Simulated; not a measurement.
**SnS: vibrational, elastic and dielectric response**

The task, for SnS: tighten the relaxation for response calculations, get the zone-centre modes, read the electric field gradients at the nuclei and get the elastic tensor.

The COD cell was measured well above room temperature, so it is larger than a cold one.

Method: DFT PBE, scalar-relativistic, plane waves, PAW.

2 further runs of the same task are left out: 2 set aside as unsound or not needed.

## 1. The system as given

The structure is orthorhombic, space group Cmcm (No. 63). Conventional cell: a = 4.118 Å, b = 11.820 Å, c = 4.119 Å, α = 90.00°, β = 90.00°, γ = 90.00°. Sn (site symmetry m2m) has 5 S at 2.60 to 2.93 Å as nearest neighbours. Around S (site symmetry m2m) lie 5 Sn at 2.60 to 2.93 Å.

Coordinates:

```
CELL_PARAMETERS angstrom
2.05908 -5.90982 0.00000
2.05908 5.90982 0.00000
0.00000 0.00000 4.11907
ATOMIC_POSITIONS crystal
Sn 0.87169 0.12831 0.25000
Sn 0.12831 0.87169 0.75000
S 0.65171 0.34829 0.25000
S 0.34829 0.65171 0.75000
```

It is the result of an earlier relaxation at this level (volume 25.06 Å³/atom; gap on the mesh: 0.39 eV).

## 2. Relaxing to 0.001 eV/Å

The response runs start from a cell at rest, found with their own mesh and filling of the bands.

input.yaml

```yaml
crystal:
  lattice:
    - [2.0590796369, -5.9098229113, 0.0]
    - [2.0590796369, 5.9098229113, 0.0]
    - [0.0, 0.0, 4.1190738599]
  atoms:
    - { symbol: Sn, position: [0.8716879224, 0.1283120776, 0.25] }
    - { symbol: Sn, position: [0.1283120776, 0.8716879224, 0.75] }
    - { symbol: S, position: [0.6517099004, 0.3482900996, 0.25] }
    - { symbol: S, position: [0.3482900996, 0.6517099004, 0.75] }
basis:
  ecutwfc: 420
kpoints:
  mp_grid: { grid: [10, 10, 10] }
hamiltonian:
  xc: pbe
scf:
  occupations: { method: fixed }
output:
  forces: true
  stress: true
  eigenvalues: true
  write_density: true
  write_potential: true
  elf: true
  volumetric_format: npy
relax:
  adjacent_minimum: "off"
  f_tol: 0.001
  max_steps: 60
  cell: { stress_tol: 0.01 }
```

The run is started by

```
$ dft run input.yaml --threads 1 --pin off --max-ram 3072MiB --backend cpu --events-out ev --progress --plain --runs-dir out
```

Output (excerpt; [...] marks lines left out):

```text
Warning: RAYON_NUM_THREADS=1 ignored (pool sized by the plan → 1); use --threads N
[...]
Pseudopotentials: kind: paw
Pseudopotential: Sn, paw, valence charge 14, recommended cutoff 420 eV (normal), Sn.paw
Pseudopotential: S, paw, valence charge 6, recommended cutoff 420 eV (normal), S.paw
Functional definition: PBE
[...]
Crystal: 4 atoms, lattice volume = 100.248 Å³
Basis set: ecut = 420 eV, 1961 PW (Γ), exchange–correlation on 90×90×60 points (8 copies of the dense FFT grid, shifted against one another)
Bands: 24, of which v1, the nominal top of the filled ones, is band 20 counted from 1 (19 counted from 0)
Symmetry: 8 space group operations
Space group: Cmcm (ITA 63), of the structure as read, at distance tolerance 4.6e-5 Å
k-points: 186 of 1000
[...]
SCF iter   1: F=—  HF=-13854.307291 eV  |F-HF|=—  |Δ(HF+E_count)|=         —  Δρ=1.27e-3  dr2=1.57e-3  ethr=1.77e-3  ⟨swp⟩=5.0  Hψ=17898  notcnv=0  defer=329
[...]
relax step   1: F+E_penalty+E_count = -13854.30638075 eV  Δ(F+E_penalty+E_count) = +0.000e0 eV  max|allowed force component| = 2.143e-3 eV/Å  Δτ_max = 0.0000 Å  P = +0.003 GPa  Ω = 100.248 Å³  (6 SCF iters, dr2 threshold 1.00e-7 eV, accepted)
[...]
SCF converged after 7 iterations
Free energy (F): -13854.306392 eV
[...]
E sigma→0 (E₀):  -13854.306392 eV
Fermi energy:    7.904875 eV
[...]
--- Forces (eV/Å), atoms counted from 1 ---
  atom   1  Sn     0.00000000    -0.00040398     0.00000000
  atom   2  Sn    -0.00000000     0.00040398    -0.00000000
  atom   3  S     -0.00000000    -0.00016784    -0.00000000
  atom   4  S      0.00000000     0.00016784     0.00000000
[...]
--- Stress (GPa, compression-positive) ---
       -0.001816      -0.000000       0.000000
       -0.000000       0.004934      -0.000000
        0.000000      -0.000000      -0.002106
  P = ⅓ Tr σ = 0.0003 GPa (0.003 kbar)
--- Band table (eV; the first three rows and the last of 186) ---
[... band rows left out ...]
[...]
--- Relaxed structure (4 steps of the walk, 3 accepted, 1 SCFs on fresh bases) ---
  F+E_penalty+E_count = -13854.30639236 eV   max|allowed force component| = 4.040e-4 eV/Å   (the final SCF, on the basis selected at the relaxed cell)
  cell:  # Å, volume = 100.3256 Å³
    - [2.0589169400162475, -5.914806626313854, 1.2028918794802969e-33]
    - [2.0589169400162475, 5.914806626313854, -2.2272908813875526e-33]
    - [-1.0246265067281497e-33, -1.1953975911828412e-33, 4.119101348863865]
  atoms:
    - { symbol: Sn, position: [0.8715527418272357, 0.12844725817276426, 0.25] }
    - { symbol: Sn, position: [0.12844725817276426, 0.8715527418272357, 0.7500000000000001] }
    - { symbol: S, position: [0.6517573133748035, 0.34824268662519653, 0.25] }
    - { symbol: S, position: [0.34824268662519653, 0.6517573133748035, 0.7500000000000001] }
```

Run time: 2.5 min. Hardware: 1 thread of Arm Neoverse V1, shared host; peak memory 0.63 GiB.

The steps of the relaxation:

```csv
step,energy from step 1 (eV/cell),largest force component (eV/Å),pressure (GPa),volume (Å³)
1,0.0000,0.0021,0.00,100.25
2,0.0000,0.0055,0.02,100.33
3,0.0000,0.0001,0.00,100.29
4,0.0000,0.0004,0.00,100.33
5,0.0000,0.0004,0.00,100.33
```

Step 1 is the start. Step 5 repeats the geometry before it on a plane-wave basis chosen anew for that cell, so its energy need not be comparable with the rows above. Step 2 was tried and not accepted.

Lengths and angles in the start's conventional setting:

|  | before | after | change |
| --- | --- | --- | --- |
| a (Å) | 4.118 | 4.118 | 0.0 % |
| b (Å) | 11.820 | 11.830 | +0.1 % |
| c (Å) | 4.119 | 4.119 | 0.0 % |
| volume (Å³/atom) | 25.06 | 25.08 | +0.1 % |
| shortest distance (Å) | 2.600 | 2.600 | 0.0 % |
| space group (0.01 Å) | Cmcm | Cmcm | same |

Forces and stress were held to the start's 8 operations: a distortion of lower symmetry was not tested.

The maps below are laid out on this run's own conventional cell (a, b, c = 4.118, 11.830, 4.119 Å).

Density in a lattice plane of the grid's cell (edges 11.83 and 4.12 Å, at 0.000 of the third edge), which holds Sn and S.

Ten even steps from '0' (0.03 e/Å³) to '9' (9.03 e/Å³):
```
000000000000000101004930
000000000000000101004930
000000000000000000000000
003940010100000000000000
003940010100000000000000
000000000000000000000000
```
Columns run along the first of these edges and rows up along the second, over one cell in 24 and 6 even steps from the bottom left corner. Atoms in the plane (fractional): Sn at (0.13, 0.25), Sn at (0.87, 0.75), S at (0.35, 0.25), S at (0.65, 0.75).

ELF in the same plane.

Values, 6 rows by 12 columns:
```
0.44 0.08 0.07 0.03 0.14 0.07 0.06 0.87 0.36 0.67 0.13 0.21
0.44 0.08 0.07 0.03 0.14 0.07 0.06 0.87 0.36 0.66 0.13 0.21
0.18 0.37 0.26 0.28 0.80 0.63 0.02 0.63 0.80 0.28 0.26 0.37
0.44 0.21 0.13 0.66 0.36 0.87 0.06 0.07 0.14 0.03 0.07 0.08
0.44 0.21 0.13 0.67 0.36 0.87 0.06 0.07 0.14 0.03 0.07 0.08
0.18 0.37 0.26 0.28 0.80 0.63 0.02 0.63 0.80 0.28 0.26 0.37
```
Columns run along the first of these edges and rows up along the second, over one cell in 12 and 6 even steps from the bottom left corner. Atoms in the plane (fractional): Sn at (0.13, 0.25), Sn at (0.87, 0.75), S at (0.35, 0.25), S at (0.65, 0.75).

Both are smooth fields of the valence electrons: close to the nuclei they are not physical.

The highest ELF values outside the cores: 0.88 in the shell around S, 0.8 Å from S; 0.59 beside Sn, off the lines to its neighbours, 1.3 Å from Sn.

## 3. Zone-centre modes

input.yaml

```yaml
crystal:
  lattice:
    - [2.05891694, -5.9148066263, 0.0]
    - [2.05891694, 5.9148066263, 0.0]
    - [0.0, 0.0, 4.1191013489]
  atoms:
    - { symbol: Sn, position: [0.8715527418, 0.1284472582, 0.25] }
    - { symbol: Sn, position: [0.1284472582, 0.8715527418, 0.75] }
    - { symbol: S, position: [0.6517573134, 0.3482426866, 0.25] }
    - { symbol: S, position: [0.3482426866, 0.6517573134, 0.75] }
basis:
  ecutwfc: 420
kpoints:
  mp_grid: { grid: [10, 10, 10] }
hamiltonian:
  xc: pbe
scf:
  occupations: { method: fixed }
output:
  eigenvalues: true
phonons:
  method: dfpt
  dielectric: true
  rigid_motions: translations
  eigenvectors: true
```

The run is started by

```
$ dft run input.yaml --threads 1 --pin off --max-ram 3072MiB --backend cpu --events-out ev --progress --plain --runs-dir out
```

Output:

```text
Warning: RAYON_NUM_THREADS=1 ignored (pool sized by the plan → 1); use --threads N
Engine: dft, aarch64-unknown-linux-gnu
[... 4 set-up lines as earlier in the session ...]
  parameter kappa = 0.804
  parameter beta = 0.06672455060314922
  exchange = pbe_x(kappa = kappa, mu = beta*pi^2/3)
  correlation = pbe_c(beta = beta)
Crystal: 4 atoms, lattice volume = 100.326 Å³
Basis set: ecut = 420 eV, 1961 PW (Γ), exchange–correlation on 90×90×60 points (8 copies of the dense FFT grid, shifted against one another)
Bands: 24, of which v1, the nominal top of the filled ones, is band 20 counted from 1 (19 counted from 0)
[... 1 set-up line as earlier in the session ...]
k-points: 504 of 1000 (irreducible under 1 space group operation, time reversal used)
Non-local potential: Sn, projectors of the file, l = 0: 2, l = 1: 2, l = 2: 2, l = 3: 2
Non-local potential: S, projectors of the file, l = 0: 2, l = 1: 2, l = 2: 2
PAW form: soft (Blöchl's): semilocal exchange-correlation on the pseudo side does not see the compensation charge
PAW one-centre angular grid: Sn, 590 points (default); XC on 64 Gauss nodes
PAW one-centre angular grid: S, 110 points (default); XC on 64 Gauss nodes
Initial density: superposition of atomic densities (neutral atoms: chi_scale 0, normalization atom), corrected by the library's trained network
Initial wavefunctions: pseudopotential atomic-orbital guess
Functional: x = pbe(κ = 0.804, μ = 0.2195149727645171), c = pbe(β = 0.06672455060314922)
SCF iter   1: F=—  HF=-13854.307212 eV  |F-HF|=—  |Δ(HF+E_count)|=         —  Δρ=1.26e-3  dr2=1.55e-3  ethr=1.77e-3  ⟨swp⟩=5.0  Hψ=48489  notcnv=0  defer=908
preconditioner: auto → Resta (q_TF=auto, 2.341 Å⁻¹)  ε∞=3.1  [insulator: Δε(μ)=0.385 eV  Ē_g=16.139 eV  n_scr=26 (ndim 8)  ℏωp=23.4 eV  f_vac=0.000  ε∞_Penn≈3.1]
SCF iter   2: F=—  HF=-13854.306138 eV  |F-HF|=—  |Δ(HF+E_count)|=   1.07e-3  Δρ=6.72e-4  dr2=3.05e-4  ethr=3.87e-6  ⟨swp⟩=2.2  Hψ=27315  notcnv=0  defer=1008
SCF iter   3: F=—  HF=-13854.306316 eV  |F-HF|=—  |Δ(HF+E_count)|=   1.78e-4  Δρ=2.99e-4  dr2=5.74e-5  ethr=7.63e-7  ⟨swp⟩=2.0  Hψ=23175  notcnv=0  defer=1008
SCF iter   4: F=—  HF=-13854.306389 eV  |F-HF|=—  |Δ(HF+E_count)|=   7.31e-5  Δρ=6.32e-5  dr2=4.32e-6  ethr=1.43e-7  ⟨swp⟩=2.0  Hψ=17037  notcnv=0  defer=810
SCF iter   5: F=—  HF=-13854.306391 eV  |F-HF|=—  |Δ(HF+E_count)|=   2.44e-6  Δρ=1.76e-5  dr2=3.92e-7  ethr=1.08e-8  ⟨swp⟩=2.4  Hψ=18782  notcnv=0  defer=130
SCF iter   6: F=—  HF=-13854.306392 eV  |F-HF|=—  |Δ(HF+E_count)|=   9.97e-7  Δρ=4.21e-6  dr2=1.86e-8  ethr=9.80e-10  ⟨swp⟩=2.0  Hψ=22168  notcnv=0
SCF iter   7: F=—  HF=-13854.306392 eV  |F-HF|=—  |Δ(HF+E_count)|=   5.00e-9  Δρ=1.19e-6  dr2=1.43e-9  ethr=4.64e-11  ⟨swp⟩=2.0  Hψ=22176  notcnv=0
SCF iter   8: F=-13854.306392 eV  HF=-13854.306392 eV  |F-HF|=2.36e-11  |Δ(HF+E_count)|=  4.20e-10  Δρ=1.53e-7  dr2=3.58e-11  ethr=1.00e-12  ⟨swp⟩=7.1  Hψ=83086  notcnv=0
SCF 1 converged in 8 iterations: F = -13854.306392 eV  dr2 = 3.58e-11
NSCF: frozen V_eff on 2 k-points
DFPT response loops at Γ: preconditioner auto → Resta (q_TF=auto, 2.341 Å⁻¹)  ε∞=12.4 (no band partly filled); β = 1.00, the filter's whole step (`scf.mixing.beta` (0.50) is not read by the response loops at its default; to damp them type it under 1.00, their step now; it binds the ground state too); Broyden in place of MSR1
WARN: field response: the 10×10×10 k-mesh looks too coarse for the field response at k = (-0.5000, -0.5000, 0.3000), direct gap 0.988 eV: take ε∞, Z* and everything formed from them as unconverged in the mesh. The response there varies over an interband length of 5.16 Å as this mesh's differences read it, which a coarse mesh reads short; the mesh's real-space period, 41.2 Å, is under 14 times that, 72.2 Å: for the points inside a basis there was no room: the run's memory limit does not hold the making of the basis; else type a denser kpoints.mp_grid, and compare
the response loops of the zone centre start from zero, take more passes and end by a threshold: the memory limit or budget leaves too little room for the subspace of the ground state's own states beside the solves, or none could be made (phonons.method)
```

It took 30 min on 1 thread of Arm Neoverse V1, shared host.

It was stopped at the time limit.

## 4. Electric field gradients at the nuclei

Edit input.yaml of step 3 so:

```diff
@@ -19,7 +19,11 @@
 output:
+  forces: true
+  stress: true
   eigenvalues: true
-phonons:
-  method: dfpt
-  dielectric: true
-  rigid_motions: translations
-  eigenvectors: true
+  efg: {}
+checkpoint:
+  read: start.run
+  write: ck
+  compress: false
+  write_wavefunctions: false
+  write_every: 100000
```

The run is started by

```
$ dft run input.yaml --threads 1 --pin off --max-ram 3072MiB --backend cpu --events-out ev --progress --plain --runs-dir out
```

Output (excerpt; [...] marks lines left out):

```text
Warning: RAYON_NUM_THREADS=1 ignored (pool sized by the plan → 1); use --threads N
Sn: output.efg is read without spin–orbit coupling, which moves field gradients at and beside such atoms by some per cent and up to a factor of two; PAW files take it under magnetization.noncollinear and magnetization.spin_orbit
[...]
[... 4 set-up lines as earlier in the session ...]
[...]
Crystal: 4 atoms, lattice volume = 100.326 Å³
Basis set: ecut = 420 eV, 1961 PW (Γ), exchange–correlation on 90×90×60 points (8 copies of the dense FFT grid, shifted against one another)
Bands: 24, of which v1, the nominal top of the filled ones, is band 20 counted from 1 (19 counted from 0)
[... 1 set-up line as earlier in the session ...]
[...]
  atom   4  S      0.00000000     0.00016524     0.00000000
[...]
--- Stress (GPa, compression-positive) ---
       -0.001803       0.000000       0.000000
        0.000000       0.004958       0.000000
        0.000000       0.000000      -0.002088
  P = ⅓ Tr σ = 0.0004 GPa (0.004 kbar)
--- PAW observables at the nuclei: V_zz in 10²¹ V/m², potentials from the cell's mean, atoms counted from 1 ---
  atom   1  Sn V_zz =   -15.370149   η = 0.0666   by run symmetry: allowed
            electrostatic potential = -8170.721340 V   contact ρ = none
  atom   2  Sn V_zz =   -15.370149   η = 0.0666   by run symmetry: allowed
            electrostatic potential = -8170.721340 V   contact ρ = none
  atom   3  S  V_zz =    +0.064452   η = 0.9261   by run symmetry: allowed
            electrostatic potential = -1634.835397 V   contact ρ = none
  atom   4  S  V_zz =    +0.064452   η = 0.9261   by run symmetry: allowed
            electrostatic potential = -1634.835397 V   contact ρ = none
--- Band table (eV; the first three rows and the last of 186) ---
[... band rows left out ...]
[...]
```

It took 22 s on 1 thread of Arm Neoverse V1, shared host; peak memory 0.62 GiB.

Field gradients at the distinct sites:

```csv
atom,V_zz (10²¹ V/m²),η
Sn1,-15.37,0.07
S3,0.065,0.93
```

(Part 1 of 2 ends here.)
